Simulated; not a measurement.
Method: DFT PBE, scalar-relativistic, plane waves, PAW.

Settings: cutoff 420 eV, Γ-centred mesh 8×8×6 on the computed 4-atom cell, Gaussian smearing of 0.02 eV; no spin polarisation.

Structure with the computed forces (eV/Å) in the last three columns:

```xyz
4
Lattice="3.9836 0.0000 0.0000 0.0000 3.9836 0.0000 0.0000 0.0000 5.7099" Properties=species:S:1:pos:R:3:forces:R:3 pbc="T T T" pressure_GPa=-1.88
Zn    1.9918    0.0000    4.2693    0.0000    0.0000    0.7420
Zn    0.0000    1.9918    1.4406    0.0000    0.0000   -0.7420
Se    0.0000    0.0000    2.8549    0.0000    0.0000    0.0000
S     1.9918    1.9918    0.0000    0.0000    0.0000    0.0000
```

Stress tensor (GPa, compression positive):

```
-1.65  0.00  0.00
 0.00 -1.65  0.00
 0.00  0.00 -2.34
```

The PBE single point behind this (4 atoms in its input) took 7.8 s of wall time on one thread (processor not recorded). The program was a development build.
